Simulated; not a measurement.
**BaSn$_{2}$: strain energy, fitted**

BaSn$_{2}$, P-3m1, a = 4.761 Å, c = 5.571 Å. The structure is a COD entry; whether it is the stable form wasn't checked. The program: PBE, PAW, 420 eV, Γ-centred 9×9×6 mesh on 3 atoms, Gaussian smearing 0.01 eV; no spin polarisation. Series: uniaxial strain along c, with a, b and atoms relaxed; x is the strain in per cent. y is the free energy over the unstrained cell, V0 = 36.453 Å³/atom.

| x (%) | y (meV/atom) |
| --- | --- |
| -6.0 | ? |
| -4.0 | 5.35 |
| -2.0 | 1.28 |
| 0.0 | 0.00 |
| 2.0 | 1.45 |
| 4.0 | 5.19 |
| 6.0 | 11.31 |

Fit y = c2 x² + c3 x³ to the other rows, turn c2 into a modulus, and predict the missing energy.

Least squares on the rows shown. y = 0.3276 x² − 0.002055 x³. In eV per unit strain² c2 is 3.276; this is Young's modulus along the axis (E = ½ Y V0 ε²): 2 × 3.276 × 160.2 / (36.453) = 29 GPa. The unstrained cell keeps some stress along the strain, worth a slope of 0.06 meV/atom per %, which the form leaves out. At x = -6.0 the fit asked for gives 12.24 meV/atom. The run gave 12.19 meV/atom, so the fit is 0.05 meV/atom too high, within the rms miss on the fitted rows (0.08 meV/atom).

Wall times with 3 atoms in the input, where recorded: PBE single point, 8.2 s; PBE cell relaxation (6 runs), 30 to 41 s each. They ran on one thread (processor not recorded). The times give a sense of scale, and aren't a controlled comparison. The program was a development build.
